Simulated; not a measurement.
**Band structure of YSi₂Ir₂**

```yaml
crystal:
  lattice:
    - [-2.02500, 2.02500, 4.95250]
    - [2.02500, -2.02500, 4.95250]
    - [2.02500, 2.02500, -4.95250]
  atoms:
    - { symbol: Y, position: [0.00000, 0.00000, 0.00000] }
    - { symbol: Si, position: [0.37500, 0.37500, 0.00000] }
    - { symbol: Si, position: [0.62500, 0.62500, 0.00000] }
    - { symbol: Ir, position: [0.75000, 0.25000, 0.50000] }
    - { symbol: Ir, position: [0.25000, 0.75000, 0.50000] }
```

Atom numbers follow the list: Y1, Si2, Si3, Ir4, Ir5.

The cell comes from COD entry 1538248, which wasn't checked; take it as a given geometry. It differs from other determinations.

Spin polarisation is left out, and whether a magnetic state lies lower isn't shown here.

No spin–orbit coupling, which matters for the heavy atoms here.

All numbers below come from an electronic-structure code, DFT, PBE, all-electron LAPW, scalar-relativistic.

Numerical set-up: a Γ-centred 7×7×10 k mesh, Fermi–Dirac smearing of 0.08 eV, basis error target 1 meV/atom, no spin polarisation; this mesh doesn't keep the crystal's whole symmetry, which leaves small spurious terms.

Points in fractions of the reciprocal vectors of this cell: Γ (0, 0, 0), X (0, 0, 0.5), P (0.25, 0.25, 0.25), N (0, 0.5, 0), M (0.5, 0.5, -0.5), S (0.292, 0.708, -0.292), S0 (-0.292, 0.292, 0.292). The path joins them by straight lines in the order Γ–X–P–N–Γ–M–S–S0–Γ; legs that retrace an earlier one aren't tabulated. Energies are in eV from the Fermi level.

Problem. List the levels at X between -5 and 5 eV.

Solution. -4.44, -4.16, -4.06, -3.83, -3.73, -3.62, -3.41, -1.96, -1.95, -1.89, -1.66, 0.91, 1.09, 3.29, 3.64, 4.26, 4.41, 4.52.

Problem. List the levels at P between -5 and 5 eV.

Solution. -4.26, -4.12 (×2), -4.00, -3.77 (×2), -3.19, -1.93, -1.91, -1.84 (×2), 1.02 (×2), 2.92, 4.04, 4.26, 4.61, 4.91 (×2).

Problem. List the levels at S0 between -5 and 5 eV.

Solution. -4.79, -4.30, -4.07, -3.30, -3.04, -2.98, -2.97, -0.14, 0.14, 0.76, 2.49, 2.67, 3.31, 3.75, 4.75.

Problem. What is the band gap?

Solution. none: with an odd electron count and no spin polarisation the bands can't all be full, a metal in this set-up (spin order or a larger cell could open a gap).

Timing: the run behind this (5 atoms in its input) needed 3.6 min (wall time) on 2 threads (processor not recorded). The program was a development build.
